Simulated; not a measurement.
**Fixed-spin-moment curve of NaCrO2 (R-3m)**

The source of the geometry is a structure from the Materials Project; atoms and cell stay fixed.

The runs share PBE, 11×11×11 k mesh, Fermi–Dirac smearing of 0.05 eV. PAW means the program on its default frozen-core files; LAPW is all-electron LAPW. Site moments are integrated in spheres about the atoms, whose radii differ between the methods.

The reference run was typed so:

```yaml
crystal:
  lattice:
    - [1.4954021916, 0.8633708578, 5.2541103959]
    - [-1.4954021916, 0.8633708578, 5.2541103959]
    - [0.0, -1.7267417157, 5.2541103959]
  atoms:
    - { symbol: Na, position: [0.5, 0.5, 0.5] }
    - { symbol: Cr, position: [0.0, 0.0, 0.0], spin: 3.0 }
    - { symbol: O, position: [0.26719628, 0.26719628, 0.26719628] }
    - { symbol: O, position: [0.73280372, 0.73280372, 0.73280372] }
magnetization:
  spin_polarized: true
kpoints:
  mp_grid: { grid: [11, 11, 11] }
scf:
  occupations: { method: fermi_dirac, width: 0.05 }
  lower_state_search: "off"
hamiltonian:
  xc: pbe
  pseudopotentials: { kind: paw }
output:
  forces: true
  stress: true
  eigenvalues: true
  populations: true
  dos: { projected: true, de: 0.1, e_range: [-8, 5] }
  write_density: true
  write_potential: true
  elf: true
  volumetric_format: npy
```

Command: `dft run input.yaml --threads 2 --pin off --max-ram 6144MiB --backend cpu --events-out ev --progress --plain --runs-dir out`

The input for «total moment held at 0.99 μB» by PAW differs from it in these lines, output keys apart:

```diff
-    - { symbol: Cr, position: [0.0, 0.0, 0.0], spin: 3.0 }
+    - { symbol: Cr, position: [0.0, 0.0, 0.0], spin: 0.99 }
+  initial_magnetization: 0.99
+  spin_locking: { lock_magnetization: hard }
```

The input for «total moment held at 4.5 μB» by LAPW differs from it in these lines, output keys apart:

```diff
-    - { symbol: Cr, position: [0.0, 0.0, 0.0], spin: 3.0 }
+    - { symbol: Cr, position: [0.0, 0.0, 0.0], spin: 4.5 }
+  initial_magnetization: 4.5
+  spin_locking: { lock_magnetization: hard }
-  pseudopotentials: { kind: paw }
+  pseudopotentials: { kind: all_electron, lapw: { basis_error: 0.001 } }
```

The total moment M of the cell is held by giving each spin its own Fermi level. Half their difference over μB is the field that would hold M, so μB·B = dF/dM. Energies count from each method's free run. The held moment starts on the atoms that carry the free run's moments.

The free PAW run: Site moments (μB): Na1 0.00, Cr2 2.43, O3 0.03, O4 0.03. Cell moment 3.00 μB.

```json
{"M (μB/cell)": "0.00", "ΔF PAW (meV/cell)": "+1234.2", "ΔF LAPW (meV/cell)": "–", "B, PAW (T)": "–", "largest site moment, PAW (μB)": "0.00", "pressure, PAW (GPa)": "-4.3"}
{"M (μB/cell)": "0.99", "ΔF PAW (meV/cell)": "+788.8", "ΔF LAPW (meV/cell)": "–", "B, PAW (T)": "-7075", "largest site moment, PAW (μB)": "0.82", "pressure, PAW (GPa)": "0.8"}
{"M (μB/cell)": "2.01", "ΔF PAW (meV/cell)": "+613.3", "ΔF LAPW (meV/cell)": "–", "B, PAW (T)": "-7414", "largest site moment, PAW (μB)": "1.67", "pressure, PAW (GPa)": "?"}
{"M (μB/cell)": "2.70", "ΔF PAW (meV/cell)": "+202.4", "ΔF LAPW (meV/cell)": "+205.1", "B, PAW (T)": "?", "largest site moment, PAW (μB)": "2.21", "pressure, PAW (GPa)": "2.8"}
{"M (μB/cell)": "3.30", "ΔF PAW (meV/cell)": "+657.0", "ΔF LAPW (meV/cell)": "–", "B, PAW (T)": "+40202", "largest site moment, PAW (μB)": "2.51", "pressure, PAW (GPa)": "8.2"}
{"M (μB/cell)": "3.75", "ΔF PAW (meV/cell)": "+1770.1", "ΔF LAPW (meV/cell)": "+1776.8", "B, PAW (T)": "+44967", "largest site moment, PAW (μB)": "2.64", "pressure, PAW (GPa)": "14.4"}
{"M (μB/cell)": "4.50", "ΔF PAW (meV/cell)": "+3875.4", "ΔF LAPW (meV/cell)": "+3887.5", "B, PAW (T)": "+52045", "largest site moment, PAW (μB)": "2.84", "pressure, PAW (GPa)": "25.4"}
```

Problem. Fill in "pressure, PAW (GPa)" for the row "2.01".

Solution. 0.3.

Problem. Give the missing entry: row "2.70", column "B, PAW (T)".

Solution. -11950.

Against an unpolarised PAW run, spin polarisation gains 308.6 meV per atom; the pressure goes from -4.3 to 4.3 GPa, the usual magnetovolume effect: the magnetic state wants the larger volume.

Problem. Check μB·B = dF/dM between M = 0.99 and 2.01 μB with the PAW numbers.

Solution. ΔF/ΔM = -175.6 meV / 1.02 = -172.1 meV per μB, which is -2974 T with μB = 0.05788 meV/T. The mean of the two holding fields is -7244 T. The slope equals the mean of B over the step, so the two agree where B(M) is nearly straight between its ends; here they part, since B(M) bends or the state changes within the step.

Separate runs put a uniform field on the spins (g = 2):

| field (T) | M PAW (μB/cell) | M LAPW (μB/cell) |
| --- | --- | --- |
| 200 | 3.000 | 3.000 |
| 1000 | 3.000 | 3.000 |
| 3000 | 3.000 | 3.000 |

The rows needn't lie on one branch: at M = 0 the run is unmagnetised, so slopes across such rows needn't follow B.

The runs typed with the search for lower states off end where their start leads. None of this fixes the real material's magnetic order: only patterns that fit the cell were computed, at zero temperature, with a functional that can overstate moments.

Run times: 19 timed runs behind this (inputs of 4 atoms) took 3.3 to 87 s of wall time each (median 10 s), on 2 threads of Arm Neoverse V2. The hosts were shared, so the times are rough. The program was a development build.
